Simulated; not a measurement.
Runs of the program on Ge. The structure is orthorhombic, space group Cmcm (No. 63). The conventional cell has a = 2.976 Å, b = 5.189 Å, c = 4.728 Å, α = 90.00°, β = 90.00°, γ = 90.00°. Ge (site symmetry m2m) has 12 Ge at 2.92 to 2.99 Å as nearest neighbours. This isn't the form of Ge at room conditions, which is diamond.

```tsv
task	level	cell	k mesh	atoms under strain	gap on the mesh (eV)	pressure (GPa)	relaxed volume (Å³/atom)
relaxation of cell and atoms	BLYP+D3(BJ)	relaxed	10 × 10 × 6	-	none	0.0	19.27
relaxation of cell and atoms	BLYP+D4	relaxed	10 × 10 × 6	-	none	0.0	(a)
relaxation of cell and atoms	revPBE+D4	relaxed	10 × 10 × 6	-	none	0.0	18.29
elastic constants	LDA	as given	7 × 7 × 5	relaxed	none	-1.3	-
phonons	LDA	as given	7 × 7 × 5	-	none	-	-
```

Alike in all rows: potentials or basis built-in PAW; no spin polarisation; cutoff (eV) 420; smearing fermi-dirac 0.05 eV.

Estimate the missing entries.

(a) 22.42.

Caveats: the PAW data sets come from PBE, with cores solved anew for the run's functional, which leaves a small shift of forces and pressure; the plane-wave basis is chosen anew once the cell has moved, so the energies of steps on either side of that aren't comparable (some runs); pairwise dispersion overbinds metals, which lowers pressure and volume (some runs); the volume moved by over 15 % (some runs); elastic constants of metals need much finer meshes, so these are rough (some runs).

A k mesh can miss the band edges, and the runs leave out spin-orbit coupling on Ge.

A gap of «none» marks a metal or a gap under the smearing width.

Wall time of the runs: LDA phonon run, 4.7 s; BLYP+D3(BJ) cell relaxation (2 atoms), 16 s; LDA elastic-constant run (2 atoms), 37 s; revPBE+D4 cell relaxation (2 atoms), 40 s; BLYP+D4 cell relaxation (2 atoms), 47 s. They ran on 2 threads of Arm Neoverse V2. Launch command: `dft run input.yaml --threads 2 --pin off --max-ram 5632MiB --backend cpu --events-out ev --progress --plain --runs-dir out`. Each time covers all that its run computed. The hosts were shared, so the times are rough. The program was a development build.
